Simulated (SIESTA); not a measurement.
Fe2O3 (Hematite):

```
Fe O
1.0
     2.51900    1.45435    4.59067
    -2.51900    1.45435    4.59067
     0.00000   -2.90869    4.59067
Fe O
4 6
Direct
  0.35530 0.35530 0.35530
  0.14470 0.14470 0.14470
  0.64470 0.64470 0.64470
  0.85530 0.85530 0.85530
  0.55590 0.25000 0.94410
  0.25000 0.94410 0.55590
  0.94410 0.55590 0.25000
  0.44410 0.75000 0.05590
  0.75000 0.05590 0.44410
  0.05590 0.44410 0.75000
```

Base run:

| Item | Value |
| --- | --- |
| Program | SIESTA 5.4.2 |
| Functional | PBE |
| Potentials or basis | PseudoDojo 0.4 standard (PBE files) |
| Basis | DZP (energy shift 0.003 Ry; two zetas on semicore shells) |
| Grid cutoff | 800 Ry |
| Energy shift | 0.003 Ry |
| k mesh | 5 × 5 × 5 |
| Occupations | fermi-dirac, width 0.05 eV |
| Spin | collinear spin, ferromagnetic start |
| Starting moments | [3.0, 3.0, 3.0, 3.0, 0.0, 0.0, 0.0, 0.0, 0.0, 0.0] μB |

Its results: band gap on the k mesh none (metal or under the smearing width); pressure 1.9 GPa; net moment 15.67 μB per cell; site moments Fe +3.54; O +0.25 μB; largest force 0.613 eV/Å.

Q: The run is repeated on the same cell with these changes: functional from PBE to RPBE. What comes out?

A: Band gap on the k mesh none (metal or under the smearing width); pressure 8.2 GPa; net moment 16.19 μB per cell; site moments Fe +3.64; O +0.27 μB; largest force 0.515 eV/Å.

RPBE binds less tightly than PBE, so the same cell stands under more pressure.

Caveats: short orbitals over semicore shells can move pressures by several GPa; the basis of atomic orbitals isn't converged, which shifts pressures, moduli and gaps; semilocal functionals often make such compounds metallic where correlation or magnetic order opens a gap, which also shifts bond lengths; only a ferromagnetic start was run, and an antiferromagnetic order may lie lower in energy; the potentials were made for another functional, which shifts forces and pressure (some runs).

Wall times with 10 atoms in the input: RPBE band structure, 4 min on one thread of Intel Xeon 6975P-C (Granite Rapids); PBE band structure, 9.1 min on one thread of Intel Xeon Platinum 8259CL (Skylake/Cascade Lake). Launch command of the longer: `siesta < Fe2O3.fdf > Fe2O3.out 2>&1`. This isn't a like-for-like benchmark. The hosts were shared with other jobs.
